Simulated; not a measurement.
CsPbCl3: the effect of functional

The system is CsPbCl3.

```
Pb Cs Cl
1.0
     5.60500    0.00000    0.00000
     0.00000    5.60500    0.00000
     0.00000    0.00000    5.60500
Pb Cs Cl
1 1 3
Direct
  0.50000 0.50000 0.50000
  0.00000 0.00000 0.00000
  0.50000 0.00000 0.50000
  0.00000 0.50000 0.50000
  0.50000 0.50000 0.00000
```

Alike in all runs:

```yaml
Program: an electronic-structure code
Task: band structure
Potentials_or_basis: all-electron LAPW, scalar-relativistic
Cutoff: 193 eV (chosen from the basis error)
Basis_error_allowed: 0.002 eV/atom
k_mesh: 5 × 5 × 5
Occupations: fermi-dirac, width 0.05 eV
Spin: no spin polarisation
```

```tsv
functional	pressure (GPa)
PBEsol	0.1
LDA	-1.2
r2SCAN	0.9
PBE	?
```

Problem. What does the run with functional PBE give?

Solution. Pressure 1.7 GPa.

Run times: 4 timed runs behind this (inputs of 5 atoms) took 8 to 11 s of wall time each, on 4 threads of AMD EPYC 7R13 (Zen 3). The hosts were shared, and the program was a development build.
